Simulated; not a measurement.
**In2Bi: properties at the relaxed cell**

The task here is to estimate one member of a computed series from the others.

Computed with an electronic-structure code (DFT PBE, scalar-relativistic, plane waves, PAW, unless a step's input says otherwise).

1 further run of the same task is left out (set aside as unsound or not needed).

## The starting structure

It takes space group P6_3/mmc (No. 194, hexagonal). Conventional cell: a = 5.536 Å, b = 5.536 Å, c = 6.743 Å, α = 90.00°, β = 90.00°, γ = 120.00°. Around In (site symmetry -3m) lie 8 In at 3.37 to 3.61 Å and 6 Bi at 3.61 Å. In (site symmetry -6m2) has 5 Bi at 3.20 to 3.37 Å and 6 In at 3.61 Å as nearest neighbours. Bi (site symmetry -6m2) has 11 In at 3.20 to 3.61 Å as nearest neighbours.

Structure file:

```
In Bi
1.0
     5.53590    0.00000    0.00000
    -2.76795    4.79423    0.00000
     0.00000    0.00000    6.74315
In Bi
4 2
Direct
  0.00000 0.00000 0.00000
  0.00000 0.00000 0.50000
  0.33333 0.66667 0.75000
  0.66667 0.33333 0.25000
  0.33333 0.66667 0.25000
  0.66667 0.33333 0.75000
```

This cell was relaxed beforehand with the same method: volume 29.83 Å³/atom, gap on the mesh none (metal).

Set-up of the first run:

input.yaml

```yaml
crystal:
  lattice:
    - [5.5359043246, 0.0, 0.0]
    - [-2.7679521623, 4.794233778, 0.0]
    - [0.0, 0.0, 6.743147941]
  atoms:
    - { symbol: In, position: [0.0, 0.0, 0.0] }
    - { symbol: In, position: [0.0, 0.0, 0.5] }
    - { symbol: In, position: [0.3333333333, 0.6666666667, 0.75] }
    - { symbol: In, position: [0.6666666667, 0.3333333333, 0.25] }
    - { symbol: Bi, position: [0.3333333333, 0.6666666667, 0.25] }
    - { symbol: Bi, position: [0.6666666667, 0.3333333333, 0.75] }
basis:
  ecutwfc: 420
kpoints:
  mp_grid: { grid: [9, 9, 6] }
hamiltonian:
  xc: pbesol
scf:
  occupations: { method: gaussian, width: 0.1 }
output:
  forces: true
  stress: true
  eigenvalues: true
relax:
  adjacent_minimum: "off"
  f_tol: 0.005
  max_steps: 50
  cell: { stress_tol: 0.05 }
```

The run is started by

```
> dft run input.yaml --threads 2 --pin off --max-ram 5120MiB --backend cpu --events-out ev --progress --plain --runs-dir out
```

Steps of the session up to this table: The cell under PBEsol; The cell under PBE+D3(BJ); Relaxing with LDA; The cell under r2SCAN.

One table of the session follows, with a row left open; its other results are not shown here.

It belongs to the step «Relaxed cells side by side». 

```
functional  a (Å)  b (Å)  c (Å)  volume (Å³/atom)
       PBE  5.536  5.536  6.743             29.83
    PBEsol  5.416  5.416  6.577             27.85
PBE+D3(BJ)      ?      ?      ?                 ?
       LDA  5.368  5.368  6.477             26.94
    r2SCAN  5.510  5.510  6.609             28.96
```

**Question.** Estimate the row for PBE+D3(BJ).

As computed: a (Å): 5.447; b (Å): 5.447; c (Å): 6.596; volume (Å³/atom): 28.25. In the column «a (Å)» it lies between PBEsol (5.416) and r2SCAN (5.510).

Wall times with 6 atoms in the input, where recorded: PBEsol cell relaxation, 61 s; PBE+D3(BJ) cell relaxation, 62 s; LDA cell relaxation, 78 s; PBE cell relaxation, 84 s; r2SCAN cell relaxation, 2.4 min. They ran on 2 threads of Intel Xeon at 2.7 GHz. The times give a sense of scale, and aren't a controlled comparison. The hosts were shared, so the times are rough. The program was a development build.
